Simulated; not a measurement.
## InGa3N4: random displacements

These are results of an electronic-structure code, DFT PBEsol, scalar-relativistic, plane waves, PAW, not measurements. Settings: plane waves to 420 eV, k-mesh 12×12×4 (Γ-centred), Gaussian smearing 0.05 eV. No spin polarisation. Energies are free energies at this smearing, counted from the undisturbed cell; pressure is positive in compression.

The undisturbed cell (relaxed at this level; it needn't be the usual structure):

```
In Ga N
1.0
     3.26399    0.00000    0.00000
    -1.63199    2.82670    0.00000
     0.00000    0.00000   10.71344
In Ga N
1 3 4
Direct
  0.00000 0.00000 0.99786
  0.66667 0.33333 0.25936
  0.66667 0.33333 0.73802
  0.00000 0.00000 0.49855
  0.66667 0.33333 0.07984
  0.66667 0.33333 0.55610
  0.00000 0.00000 0.31671
  0.00000 0.00000 0.79536
```

The atoms are displaced (Å, in the unstrained cell):

```
atom ux uy uz
 In1   0.008  -0.008  -0.010
 Ga2  -0.034  -0.012  -0.042
 Ga3  -0.032   0.040   0.012
 Ga4   0.025  -0.028   0.026
  N5  -0.048   0.032   0.011
  N6   0.060   0.020  -0.045
  N7   0.000  -0.032   0.065
  N8   0.022  -0.011  -0.018
```

Strain (Voigt, engineering shear): (-0.0679, -0.0349, -0.0523, 0.0226, -0.0403, -0.0313).

Task: What are the energy change, the stress and the forces?

Result: ΔE = 251.9 meV/atom; stress (xx, yy, zz, yz, xz, xy; compression positive) (40.23, 37.38, 43.54, -2.99, 5.10, 10.33) GPa; gap on the mesh 1.13 eV.
```tsv
atom	Fx (eV/Å)	Fy	Fz
In1	-2.35	0.09	-1.22
Ga2	0.46	0.29	2.73
Ga3	1.07	-0.16	-1.15
Ga4	-0.37	0.60	0.11
N5	2.33	-0.06	-0.41
N6	0.25	-0.51	1.64
N7	-0.50	-0.27	-2.24
N8	-0.90	0.02	0.54
```

Cost: 1 run of about 0.48 core-minutes, on AMD EPYC 9R45 (Zen 5) (shared hosts).